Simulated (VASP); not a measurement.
Mo2N: single point with PBEsol

Mo2N:

```
CELL_PARAMETERS angstrom
1.44078 0.83184 5.00210
-1.44078 0.83184 5.00210
0.00000 -1.66367 5.00210
ATOMIC_POSITIONS crystal
Mo 0.75711 0.75711 0.75711
Mo 0.24289 0.24289 0.24289
N 0.00000 0.00000 0.00000
```

The cell comes from a database or a generator and needn't be the stable form of this composition.

| Item | Value |
| --- | --- |
| Program | VASP 6.6.1 |
| Task | single point |
| Functional | PBEsol |
| Potentials or basis | VASP PAW PBE potentials, release 64 (Mo_sv, N) |
| Cutoff | 520 eV |
| k mesh | 11 × 11 × 11 |
| Occupations | fermi-dirac, width 0.05 eV |
| Spin | no spin polarisation |

The pressure is -6.5 GPa and the largest force is 0.251 eV/Å. The band gap on the k mesh is none (metal or under the smearing width).

Forces on the atoms (eV/Å):
```
Mo   0.000  0.000 -0.251
Mo   0.000  0.000  0.251
N    0.000  0.000  0.000
```

Stress tensor (GPa, compression positive):
```
-5.01  0.00  0.00
 0.00 -5.01  0.00
 0.00  0.00 -9.33
```

Levels at points of the mesh, in eV from the Fermi level:
```
           k point  band 14  band 15  band 16  band 17  band 18  band 19
(0.00, 0.00, 0.00)    -1.79    -1.47    -1.47    -0.44     0.47     0.47
```

Wall time 2.4 min on 1 thread of Intel(R) Xeon(R) 6975P-C (Granite Rapids) (shared host), peak memory 0.3 GiB.

Caveat: the PAW data sets were made with another functional, which shifts forces and pressure a little.
